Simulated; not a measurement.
## HfOs, one cell by several methods

```yaml
crystal:
  lattice:
    - [3.24347, 0.00000, 0.00000]
    - [0.00000, 3.24347, 0.00000]
    - [0.00000, 0.00000, 3.24347]
  atoms:
    - { symbol: Hf, position: [0.00000, 0.00000, 0.00000] }
    - { symbol: Os, position: [0.50000, 0.50000, 0.50000] }
```

Atoms are numbered in the order listed.

Structure from Materials Project entry mp-11452 (possibly hypothetical), not relaxed further.

All numbers are computed: DFT, PBE, PAW with the program's default frozen-core files, fully relativistic files with spin-orbit coupling; DFT, PBE, all-electron LAPW, Dirac equation with spin-orbit coupling.

For PAW: a Γ-centred 10×10×10 k mesh, Fermi–Dirac smearing of 0.08 eV, cutoff 420 eV, no spin polarisation. LAPW targets a basis error of 0.25 meV/atom. The runs share mesh, smearing and spin set-up. Plane-wave (PAW) pressures include the program's estimate of the Pulay term.

Stress and pressure are positive in compression.

Levels count from the Fermi level.

```json
{"quantity": "pressure (GPa)", "PAW": "3.44", "LAPW": "3.46"}
{"quantity": "highest filled level at Γ (eV)", "PAW": "-1.217", "LAPW": "-1.218"}
{"quantity": "lowest empty level at Γ (eV)", "PAW": "2.551", "LAPW": "2.551"}
{"quantity": "highest filled level at R (eV)", "PAW": "-1.825", "LAPW": "-1.825"}
{"quantity": "lowest empty level at R (eV)", "PAW": "0.652", "LAPW": "0.653"}
{"quantity": "highest filled level at X (eV)", "PAW": "-0.563", "LAPW": "-0.563"}
{"quantity": "lowest empty level at X (eV)", "PAW": "1.080", "LAPW": "1.080"}
```

Run times: of two timed runs behind this (inputs of 2 atoms), the shorter took 37 s of wall time and the longer 8.9 min, on one thread (processor not recorded). The program was a development build.
